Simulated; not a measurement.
Runs of the program on TiSi. It takes space group Cmmm (No. 65, orthorhombic). Conventional cell: a = 3.632 Å, b = 4.235 Å, c = 3.804 Å, α = 90.00°, β = 90.00°, γ = 90.00°. Ti (site symmetry mmm) is surrounded by 8 Si at 2.63 to 2.85 Å and 4 Ti at 2.79 Å. Around Si (site symmetry mmm) lie 8 Ti at 2.63 to 2.85 Å and 4 Si at 2.79 Å. The cell comes from a database or a generator and needn't be the stable form of this composition.

| task | level | cutoff (eV) | pressure (GPa) | V0 of scaled cells (Å³/atom) | B0 (GPa) |
| --- | --- | --- | --- | --- | --- |
| equation of state | r2SCAN | - | - | 14.44 | (b) |
| band structure | PBEsol | 239 | -4.3 | - | - |
| equation of state | PBEsol | - | - | (a) | (c) |
| equation of state | LDA | - | - | 13.82 | 154 |
| band structure | LDA | 239 | -7.8 | - | - |

Alike in all rows: potentials or basis all-electron LAPW, scalar-relativistic; no spin polarisation; cell as given; k mesh 10 × 10 × 7; smearing fermi-dirac 0.05 eV; basis error allowed 0.001 eV/atom.

Q: Fill in the values left out.

A: (a) 14.18; (b) 143; (c) 147.

Caveats: the cell was scaled at fixed shape and fractional positions, which overstates the stiffness of a crystal with free parameters, most of all of layers and chains (some runs).

Wall times with 2 atoms in the input: PBEsol band structure, 12 s; LDA band structure, 12 s; LDA equation of state, 76 s; PBEsol equation of state, 81 s; r2SCAN equation of state, 1.8 min. They ran on one thread of Intel Xeon Platinum 8488C (Sapphire Rapids). Each time covers all that its run computed. The hosts were shared, and the program was a development build.
